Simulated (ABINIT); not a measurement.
Input of an ABINIT 10.8.3 (patched build) run:

Contents of run.abi:

```
# Pseudopotentials
pp_dirpath "./"
pseudos "Hf.GGA_PBE-JTH.xml, Te.GGA_PBE-JTH.xml"

# Structure
acell 7.5445428678 7.5445428679 13.2892395309
rprim
     1.0000000000     0.0000000000     0.0000000000
    -0.5000000000     0.8660254038     0.0000000000
     0.0000000000     0.0000000000     1.0000000000
ntypat 2
znucl 72 52
natom 3
typat 1 2 2
xcart
     0.0000000000     0.0000000000     0.0000000000
     3.7722714342     2.1779219276    10.0028019569
    -0.0000000004     4.3558438559     3.2864375740

# Plane-wave basis
ecut 17.0
pawecutdg 34.0

# k points
kptopt 1
ngkpt 5 5 2
nshiftk 1
shiftk 0.0 0.0 0.0

# Exchange and correlation
ixc -116133

# Bands and occupations
nband 16
occopt 3
tsmear 0.05 eV

# SCF cycle
nstep 100
tolvrs 1.0e-9

# Output
iomode 3
prtwf 0
prtden 0
prteig 0
prtebands 0
enunit 2
```

Potentials or basis: JTH PAW PBE v2.0.

Command:

```bash
$ abinit run.abi > log 2>&1
```

(1) Estimate the largest force.

(2) Predict the band gap on the k mesh.

Results:

(1) 0.013 eV/Å.

(2) none (metal or under the smearing width).

Caveat: the k mesh is coarse (spacing up to 0.45 Å⁻¹), so the values aren't converged; the PAW data sets were made with another functional, which shifts forces and pressure a little.

The PBEsol single point behind this (3 atoms in its input) took 21 s (wall time) on one thread of Arm Neoverse V2. The host was shared with other jobs, which can slow a run.
